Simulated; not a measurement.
# Run, Sr2PdO3

The input, for the program (plane waves, PAW):

```yaml
crystal:
  lattice:
    - [0.0, 3.560541, 0.0]
    - [4.009256, 0.0, 0.0]
    - [2.004628, 1.780271, -6.462599]
  atoms:
    - { symbol: O, position: [0.0, 0.5, 0.0] }
    - { symbol: Pd, position: [0.0, 0.0, 0.0] }
    - { symbol: O, position: [0.161, 0.161, 0.678] }
    - { symbol: O, position: [0.839, 0.839, 0.322] }
    - { symbol: Sr, position: [0.353, 0.353, 0.294] }
    - { symbol: Sr, position: [0.647, 0.647, 0.706] }
  symmetry: { tolerance: 0.0003 }
kpoints:
  mp_grid: { grid: [8, 8, 8], shift: [0, 0, 0] }
  band_path:
    path:
      - [0.0, 0.0, 0.0]
      - [0.0, 0.0, -0.5]
      - [-0.46205736, 0.0, -0.73102868]
      - [-0.53794264, 0.0, -0.26897132]
      - [0.0, 0.0, 0.0]
      - [0.0, 0.54810865, 0.27405433]
      - [0.0, 0.45189135, -0.27405433]
      - [0.0, 0.0, -0.5]
      - [0.0, 0.0, 0.0]
      - [-0.5, 0.0, -0.5]
      - [-0.5, 0.5, -0.25]
    npoints: 6
magnetization:
  spin_polarized: false
scf:
  occupations: { method: fermi_dirac }
  lower_state_search: "off"
  max_iter: 200
hamiltonian:
  pseudopotentials: { kind: paw }
  xc: pbe
basis:
  ecutwfc: 420
  fft_grid_basis: typed
output:
  forces: true
  stress: true
  eigenvalues: true
  bader: true
  populations: true
  elf: true
  write_potential: true
  volumetric_format: npy
  dos:
    e_range: [-12, 8]
    de: 0.05
    projected: { site_lists: { O: [O], Pd: [Pd], Sr: [Sr] } }
checkpoint:
  read: saved_state
```

The saved state is an earlier solution for the same cell, perhaps on another mesh. 

Parts of the output:

```
SCF iter   1: F=—  Δρ=8.51e-4  dr2=3.85e-4
SCF iter   2: F=—  Δρ=4.27e-4  dr2=1.37e-4
SCF iter   3: F=—  Δρ=9.44e-5  dr2=2.85e-5
SCF iter   4: F=—  Δρ=4.51e-5  dr2=4.33e-6
SCF iter   5: F=—  Δρ=1.64e-5  dr2=9.17e-7
SCF iter   6: F=—  Δρ=9.19e-6  dr2=1.76e-7
SCF iter   7: F=-15768.4826 eV  Δρ=3.71e-6  dr2=1.51e-8
Free energy (F): -15768.4826 eV
Harris-Foulkes:  -15768.4826 eV  (|F-HF|=3.06e-9)
Internal energy: -15768.4552 eV  (E = F + TS)
E sigma→0 (E₀):  -15768.4689 eV
Entropy (-TS):   -0.0274 eV (-4.560 meV/atom)
Fermi energy:    10.5007 eV
--- Per-component energies (eV) ---
  E_band       = -384.1221
  E_kinetic    = 1530.3125
  E_local      = -5112.8368  (includes V_loc(G=0)·N_el)
  E_nonlocal   = 765.6304
  E_hartree    = 1885.0097
  E_xc         = -739.3884
  E_vxc        = -821.7690  (∫ρ·V_xc dr)
  E_paw        = -9612.2205  (= ΣΔE_a)
  E_vpaw       = -515.4896  (= ΣTr[D̂ρ^β])
  E_aug_tail   = 0.0074  (compensation charges beyond the density's cutoff)
  E_ewald      = -4484.9696
  E_smearing   = -0.0274  (= −TS)
--- Forces (eV/Å), atoms counted from 1 ---
  atom   1  O      0.0000     0.0000     0.0000
  atom   2  Pd     0.0000     0.0000     0.0000
  atom   3  O      0.0000     0.0000    -0.1177
  atom   4  O      0.0000     0.0000     0.1177
  atom   5  Sr     0.0000     0.0000    -0.0355
  atom   6  Sr     0.0000     0.0000     0.0355
--- Stress (GPa, compression-positive) ---
        1.3360       0.0000       0.0000
        0.0000       0.6918       0.0000
        0.0000       0.0000      -0.6356
  P = ⅓ Tr σ = 0.4641 GPa (4.641 kbar)
--- Löwdin populations: 6 sites ---
  site symbol       q [e]
     0      O      7.1526
     1     Pd     16.8140
     2      O      7.2030
     3      O      7.2030
     4     Sr      8.3920
     5     Sr      8.3920
  spilling = 0.0151 (of n_electrons = 56.0000)
--- Bader charges: 6 sites ---
  site symbol  charge [e]  shift [e]
     0      O     -1.1615     0.0010
     1     Pd      0.6491     0.0000
     2      O     -1.2713     0.0005
     3      O     -1.2713     0.0005
     4     Sr      1.5275     0.0000
     5     Sr      1.5276     0.0000
```

Total energies depend on the potentials used, so only differences within one code and one set of settings carry meaning.

Origin: a database entry at a rescaled volume.

Timing: the run behind this (6 atoms in its input) took 65 s on one thread (processor not recorded). The program was a development build.
